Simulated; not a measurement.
**MgF2: response to strain**

MgF2 is deformed so: equal xx and yy strain of +3 %. What stress and forces result, by LAPW, PAW and all-electron datasets made for the crystal?

Program: an electronic-structure code. Level of theory: DFT PBE, scalar-relativistic. These are calculated values, not measurements.

### Step 1. The starting structure

Symmetry: P4_2/mnm, No. 136, tetragonal system. Conventional cell: a = 4.621 Å, b = 4.621 Å, c = 3.016 Å, α = 90.00°, β = 90.00°, γ = 90.00°. Mg (site symmetry mmm) has 6 F at 1.98 Å as nearest neighbours. F (site symmetry m2m) has 3 Mg at 1.98 Å as nearest neighbours.

Structure file:

```xyz
6
Lattice="4.6213 0.0000 0.0000 0.0000 4.6213 0.0000 0.0000 0.0000 3.0159" Properties=species:S:1:pos:R:3 pbc="T T T"
Mg    0.0000    0.0000    0.0000
Mg    2.3107    2.3107    1.5079
F     1.3993    1.3993    0.0000
F     0.9113    3.7100    1.5079
F     3.2220    3.2220    0.0000
F     3.7100    0.9113    1.5079
```

Atoms are numbered in the order of the input: Mg1, Mg2, F3, F4, F5, F6.

### Step 2. After the deformation

Space group P4_2/mnm before, P4_2/mnm after.

### Step 3. All-electron LAPW

The input, input.yaml:

```yaml
crystal:
  lattice:
    - [4.759939, 0.0, 0.0]
    - [0.0, 4.759939, 0.0]
    - [0.0, 0.0, 3.0159]
  atoms:
    - { symbol: Mg, position: [0.0, 0.0, 0.0] }
    - { symbol: Mg, position: [0.5, 0.5, 0.5] }
    - { symbol: F, position: [0.3028, 0.3028, 0.0] }
    - { symbol: F, position: [0.1972, 0.8028, 0.5] }
    - { symbol: F, position: [0.6972, 0.6972, 0.0] }
    - { symbol: F, position: [0.8028, 0.1972, 0.5] }
kpoints:
  mp_grid: { grid: [5, 5, 7] }
  band_path:
    path:
      - [0.0, 0.0, 0.0]
      - [0.0, 0.5, 0.0]
      - [0.5, 0.5, 0.0]
      - [0.0, 0.0, 0.0]
      - [0.0, 0.0, 0.5]
      - [0.0, 0.5, 0.5]
      - [0.5, 0.5, 0.5]
      - [0.0, 0.0, 0.5]
      - [0.0, 0.5, 0.0]
    npoints: 5
scf:
  occupations: { method: fermi_dirac, width: 0.02 }
hamiltonian:
  xc: pbe
  pseudopotentials: { kind: all_electron, lapw: { basis_error: 0.001 } }
output:
  forces: true
  stress: true
  eigenvalues: true
```

On the command line:

```bash
$ dft run input.yaml --threads 2 --pin off --max-ram 6144MiB --backend cpu --events-out ev --progress --plain --runs-dir out
```

Output (excerpt; [...] marks lines left out):

```text
LAPW: plane waves up to 9.682 Å⁻¹, error target 1.0e-3 eV per atom; small_component_spin mean_spin; F in spheres of 0.992 Å, 7 of its electrons in bands, Dirac shells []; Mg in spheres of 1.017 Å, 10 of its electrons in bands, Dirac shells []
[...]
Pseudopotentials: kind: all_electron
Pseudopotential: Mg, LAPW, valence charge 10, Koelling and Harmon's equation, gaussian nucleus
Pseudopotential: F, LAPW, valence charge 7, Koelling and Harmon's equation, gaussian nucleus
Functional definition: PBE
[...]
Crystal: 6 atoms, lattice volume = 68.331 Å³
Basis set: ecut = 357.13051557056497 eV, 1057 PW (Γ), exchange–correlation at level 2
Bands: 30, of which v1, the nominal top of the filled ones, is band 24 counted from 1 (23 counted from 0)
Symmetry: 16 space group operations
Space group: P42/mnm (ITA 136), of the structure as read, at distance tolerance 4.1e-5 Å
k-points: 24 of 175
[...]
SCF iter   1: F=—  HF=-21790.458618 eV  |F-HF|=—  |Δ(HF+E_count)|=         —  Δρ=6.89e-2  dr2=3.21e0  ethr=6.69e-3  ⟨swp⟩=2.0  Hψ=4647  notcnv=0
[...]
the basis was enlarged: its passes take 804.5 KiB over the memory plan, 2 of 2 planned eigensolver slots
[...]
SCF iter   8: F=-21787.925678 eV  HF=-21787.925678 eV  |F-HF|=3.04e-9  |Δ(HF+E_count)|=   1.04e-6  Δρ=2.27e-6  dr2=4.66e-9  ethr=1.10e-9  ⟨swp⟩=3.0  Hψ=2322  notcnv=0
[...]
NSCF: frozen V_eff on 41 k-points
SCF converged after 8 iterations
Free energy (F): -21787.925678 eV
[...]
E sigma→0 (E₀):  -21787.925678 eV
Fermi energy:    5.253940 eV
[...]
--- Forces (eV/Å), atoms counted from 1 ---
  atom   1  Mg     0.00000000    -0.00000000     0.00000000
  atom   2  Mg     0.00000000    -0.00000000     0.00000000
  atom   3  F      0.01146231     0.01146231     0.00000000
  atom   4  F     -0.01146231     0.01146231     0.00000000
  atom   5  F     -0.01146231    -0.01146231     0.00000000
  atom   6  F      0.01146231    -0.01146231     0.00000000
[...]
--- Stress (GPa, compression-positive) ---
       -1.195536       0.000000       0.000000
        0.000000      -1.195536       0.000000
        0.000000       0.000000       3.349114
  P = ⅓ Tr σ = 0.3193 GPa (3.193 kbar)
--- Band table (eV; the first three rows and the last of 24) ---
[...]
```

Wall time 8.3 s (2 threads of Intel Xeon 6975P-C (Granite Rapids), shared host); peak memory 0.45 GiB.

Read from it: pressure 0.32 GPa; gap 6.86 eV, direct at Γ; largest force 0.016 eV/Å.

### Step 4. PAW on the default files

The input, input.yaml:

```yaml
crystal:
  lattice:
    - [4.759939, 0.0, 0.0]
    - [0.0, 4.759939, 0.0]
    - [0.0, 0.0, 3.0159]
  atoms:
    - { symbol: Mg, position: [0.0, 0.0, 0.0] }
    - { symbol: Mg, position: [0.5, 0.5, 0.5] }
    - { symbol: F, position: [0.3028, 0.3028, 0.0] }
    - { symbol: F, position: [0.1972, 0.8028, 0.5] }
    - { symbol: F, position: [0.6972, 0.6972, 0.0] }
    - { symbol: F, position: [0.8028, 0.1972, 0.5] }
kpoints:
  mp_grid: { grid: [5, 5, 7] }
scf:
  occupations: { method: fermi_dirac, width: 0.02 }
hamiltonian:
  xc: pbe
  pseudopotentials: { kind: paw }
output:
  forces: true
  stress: true
  eigenvalues: true
  efg: { contact_densities: true }
```

On the command line:

```bash
$ dft run input.yaml --threads 2 --pin off --max-ram 6144MiB --backend cpu --events-out ev --progress --plain --runs-dir out
```

Output:

```text
Engine: dft
Pseudopotentials: kind: paw
Pseudopotential: Mg, paw, valence charge 10, recommended cutoff 420 eV (normal)
Pseudopotential: F, paw, valence charge 7, recommended cutoff 420 eV (normal)
[... 1 set-up line as earlier in the session ...]
  parameter kappa = 0.804
  parameter beta = 0.06672455060314922
  exchange = pbe_x(kappa = kappa, mu = beta*pi^2/3)
  correlation = pbe_c(beta = beta)
Crystal: 6 atoms, lattice volume = 68.331 Å³
Basis set: ecut = 420 eV, 1315 PW (Γ), exchange–correlation on 64×64×48 points (8 copies of the dense FFT grid, shifted against one another)
Bands: 30, of which v1, the nominal top of the filled ones, is band 24 counted from 1 (23 counted from 0)
[... 2 set-up lines as earlier in the session ...]
k-points: 24 of 175
Non-local potential: Mg, projectors of the file, l = 0: 3, l = 1: 2, l = 2: 1
Non-local potential: F, projectors of the file, l = 0: 2, l = 1: 2, l = 2: 1
PAW form: soft (Blöchl's): semilocal exchange-correlation on the pseudo side does not see the compensation charge
PAW one-centre angular grid: Mg, 110 points (default); XC on 64 Gauss nodes
PAW one-centre angular grid: F, 110 points (default); XC on 64 Gauss nodes
Initial density: superposition of atomic densities (neutral atoms: chi_scale 0, normalization atom), corrected by the library's trained network
Initial wavefunctions: pseudopotential atomic-orbital guess
Functional: x = pbe(κ = 0.804, μ = 0.2195149727645171), c = pbe(β = 0.06672455060314922)
SCF iter   1: F=—  HF=-7091.085733 eV  |F-HF|=—  |Δ(HF+E_count)|=         —  Δρ=7.24e-4  dr2=2.60e-4  ethr=1.77e-3  ⟨swp⟩=6.0  Hψ=3304  notcnv=0
preconditioner: auto → Resta (q_TF=auto, 2.572 Å⁻¹)  ε∞=2.7  [insulator: Δε(μ)=6.863 eV  Ē_g=19.345 eV  σ=0.020 eV  W_gap=1.00  n_scr=18 (ndim 8)  ℏωp=25.4 eV  f_vac=0.105  D(μ)=0.00/eV (n_scr^D=0)  ε∞_Penn≈2.7]
SCF iter   2: F=—  HF=-7091.085721 eV  |F-HF|=—  |Δ(HF+E_count)|=   1.16e-5  Δρ=4.00e-4  dr2=1.05e-4  ethr=5.42e-7  ⟨swp⟩=2.6  Hψ=1541  notcnv=0  defer=13
SCF iter   3: F=—  HF=-7091.085893 eV  |F-HF|=—  |Δ(HF+E_count)|=   1.71e-4  Δρ=1.95e-4  dr2=2.06e-5  ethr=2.19e-7  ⟨swp⟩=2.0  Hψ=1252  notcnv=0  defer=1
automatic band count: iteration 3 solves 29 bands in place of 30: the levels show a gap, and the empty bands left out lie too high to hold charge; the band table lists the bands solved (type scf.n_extra_bands for more)
SCF iter   4: F=—  HF=-7091.085820 eV  |F-HF|=—  |Δ(HF+E_count)|=   7.31e-5  Δρ=5.40e-5  dr2=1.27e-6  ethr=4.30e-8  ⟨swp⟩=2.0  Hψ=1178  notcnv=0  defer=1
SCF iter   5: F=—  HF=-7091.085820 eV  |F-HF|=—  |Δ(HF+E_count)|=   7.49e-7  Δρ=3.23e-5  dr2=3.90e-7  ethr=2.65e-9  ⟨swp⟩=2.0  Hψ=1224  notcnv=0  defer=1
SCF iter   6: F=-7091.085821 eV  HF=-7091.085821 eV  |F-HF|=7.08e-10  |Δ(HF+E_count)|=   5.31e-7  Δρ=7.20e-6  dr2=1.64e-8  ethr=2.08e-10  ⟨swp⟩=5.2  Hψ=2940  notcnv=0
SCF 1 converged in 6 iterations: F = -7091.085821 eV  dr2 = 1.64e-8
SCF converged after 6 iterations
Free energy (F): -7091.085821 eV
Harris-Foulkes:  -7091.085821 eV  (|F-HF|=7.08e-10)
Internal energy: -7091.085821 eV  (E = F + TS)
E sigma→0 (E₀):  -7091.085821 eV
Fermi energy:    5.420179 eV
--- Per-component energies (eV) ---
  E_band       = -840.873806
  E_kinetic    = 985.281617
  E_local      = -5408.543314  (includes V_loc(G=0)·N_el)
  E_nonlocal   = 483.619259
  E_hartree    = 1953.883748
  E_xc         = -380.275344
  E_vxc        = -487.879381  (∫ρ·V_xc dr)
  E_paw        = -1387.887166  (= ΣΔE_a)
  E_vpaw       = -321.135033  (= ΣTr[D̂ρ^β])
  E_aug_tail   = 0.008324  (compensation charges beyond the density's cutoff)
  E_ewald      = -3337.172944
  E_smearing   = -0.000000  (= −TS)
  E_closure    = -0.000000  (closes the sum)
  Σ components = -7091.085821   (vs F -7091.085821, Δ=0.00e0)
--- Forces (eV/Å), atoms counted from 1 ---
  atom   1  Mg     0.00000000    -0.00000000     0.00000000
  atom   2  Mg     0.00000000     0.00000000     0.00000000
  atom   3  F      0.01333882     0.01333882     0.00000000
  atom   4  F     -0.01333882     0.01333882     0.00000000
  atom   5  F     -0.01333882    -0.01333882     0.00000000
  atom   6  F      0.01333882    -0.01333882     0.00000000
  max |Σ_I F_I| component: 8.67e-18 eV/Å
--- Stress (GPa, compression-positive) ---
       -1.243463       0.000000       0.000000
        0.000000      -1.243463       0.000000
        0.000000       0.000000       3.305871
  P = ⅓ Tr σ = 0.2730 GPa (2.730 kbar)
--- PAW observables at the nuclei: V_zz in 10²¹ V/m², potentials from the cell's mean, atoms counted from 1 ---
  atom   1  Mg V_zz =    -0.512100   η = 0.1130   by run symmetry: allowed
            electrostatic potential = -1099.844793 V   contact ρ = 7795.290126 e/Å³
  atom   2  Mg V_zz =    -0.512100   η = 0.1130   by run symmetry: allowed
            electrostatic potential = -1099.844793 V   contact ρ = 7795.290126 e/Å³
  atom   3  F  V_zz =    -5.244777   η = 0.5258   by run symmetry: allowed
            electrostatic potential = -735.730188 V   contact ρ = 3125.626897 e/Å³
  atom   4  F  V_zz =    -5.244777   η = 0.5258   by run symmetry: allowed
            electrostatic potential = -735.730188 V   contact ρ = 3125.626897 e/Å³
  atom   5  F  V_zz =    -5.244777   η = 0.5258   by run symmetry: allowed
            electrostatic potential = -735.730188 V   contact ρ = 3125.626897 e/Å³
  atom   6  F  V_zz =    -5.244777   η = 0.5258   by run symmetry: allowed
            electrostatic potential = -735.730188 V   contact ρ = 3125.626897 e/Å³
--- Band table (eV; the first three rows and the last of 24) ---
  k-point 0: bands = ["-69.0364", "-69.0358", "-35.8048", "-35.8048", "-35.7894", "-35.7894", "-35.7861", "-35.7837", "-18.5984", "-17.8849", "-17.8849", "-17.8129", "-1.9569", "-0.3485", "-0.0846", "-0.0846", "0.2012", "0.3362", "0.8889", "0.8889", "1.3179", "1.6387", "1.6387", "1.9843", "8.8547", "14.0514", "14.0514", "15.7702", "16.0590"]
  k-point 1: bands = ["-69.0359", "-69.0353", "-35.8026", "-35.8026", "-35.7947", "-35.7926", "-35.7890", "-35.7890", "-18.5262", "-17.8709", "-17.8709", "-17.8142", "-1.8252", "-0.2138", "-0.0174", "-0.0174", "0.1196", "0.1382", "0.6903", "0.6903", "0.9357", "1.5802", "1.5802", "1.9001", "9.4583", "14.5082", "14.5082", "16.0197", "16.1115"]
  k-point 2: bands = ["-69.0347", "-69.0343", "-35.8140", "-35.8126", "-35.7974", "-35.7974", "-35.7884", "-35.7884", "-18.3394", "-17.8398", "-17.8393", "-17.8393", "-1.4768", "-0.2977", "-0.1184", "0.0646", "0.0646", "0.1592", "0.2237", "0.3785", "0.3785", "1.4162", "1.4162", "1.6419", "10.9136", "15.5919", "15.5919", "15.9255", "16.3145"]
  k-point 23: bands = ["-69.0337", "-69.0337", "-35.8292", "-35.8290", "-35.7924", "-35.7920", "-35.7891", "-35.7890", "-17.9996", "-17.9783", "-17.8471", "-17.8433", "-1.5029", "-1.4534", "-0.7641", "-0.7616", "0.2103", "0.4956", "0.5545", "0.7715", "1.3142", "1.3687", "1.4473", "1.4881", "14.1116", "14.7227", "15.0687", "15.3114", "16.5790"]
```

Run time: 1 s. Hardware: 2 threads of Intel Xeon 6975P-C (Granite Rapids), shared host; peak memory 0.41 GiB.

Read from it: pressure 0.27 GPa; gap on the k mesh 6.87 eV (an odd mesh misses the zone boundary); largest force 0.019 eV/Å; Vzz Mg1 -0.51 (η = 0.11), F3 -5.24 (η = 0.53) (10²¹ V/m²).

(Part 1 of 2 ends here.)
